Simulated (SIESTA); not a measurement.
# NbW: single point with PBE

Slab: NbW, a slab with vacuum.

```xyz
6
Lattice="2.7902 0.0000 0.0000 -0.9151 2.6359 0.0000 0.0000 0.0000 26.4962" Properties=species:S:1:pos:R:3 pbc="T T T"
W     0.9376    1.3180    7.5000
Nb    0.0000    0.0000    9.7992
W     0.9376    1.3180   12.0985
Nb    0.0000    0.0000   14.3977
W     0.9376    1.3180   16.6970
Nb    0.0000    0.0000   18.9962
```

| Property | Result |
| --- | --- |
| Program | SIESTA 5.4.2 |
| Task | single point |
| Functional | PBE |
| Potentials or basis | PseudoDojo 0.4 stringent (PBE files) |
| Basis | DZP (energy shift 0.003 Ry; two zetas on semicore shells) |
| Grid cutoff | 800 Ry |
| Energy shift | 0.003 Ry |
| k mesh | 10 × 10 × 1 |
| Occupations | fermi-dirac, width 0.05 eV |
| Spin | no spin polarisation |
| dipole correction | yes |

```json
{"Largest force": "0.430 eV/Å", "Band gap on the k mesh": "none (metal or under the smearing width)"}
```

Forces in eV/Å, atoms in the order of the input:
```
W    0.000  0.000  0.260
Nb   0.000  0.000 -0.425
W    0.000  0.000  0.078
Nb   0.000  0.000 -0.121
W    0.000  0.000  0.430
Nb   0.000  0.000 -0.222
```

Stress tensor (GPa, compression positive):
```
-1.96 -0.30  0.00
-0.30 -2.17  0.00
 0.00  0.00 -0.04
```

Levels at points of the mesh, in eV from the Fermi level:
| k point | band 39 | band 40 | band 41 | band 42 | band 43 | band 44 |
| --- | --- | --- | --- | --- | --- | --- |
| (0.00, 0.00, 0.00) | -0.33 | -0.22 | -0.15 | 0.10 | 0.65 | 0.72 |
| (0.50, 0.00, 0.00) | 0.27 | 0.57 | 1.31 | 1.91 | 2.39 | 2.55 |
| (0.00, 0.50, 0.00) | 0.27 | 0.57 | 1.31 | 1.91 | 2.39 | 2.55 |
| (0.50, 0.50, 0.00) | 1.02 | 1.34 | 1.66 | 1.69 | 2.05 | 2.54 |

Wall time 5.8 min on 1 thread of Arm Neoverse V1, on a shared host, peak memory 0.84 GiB.

Caveat: short orbitals over semicore shells can move pressures by several GPa; the basis of atomic orbitals isn't converged, which shifts pressures, moduli and gaps. The run has no spin-orbit coupling, so splittings on W are missing.
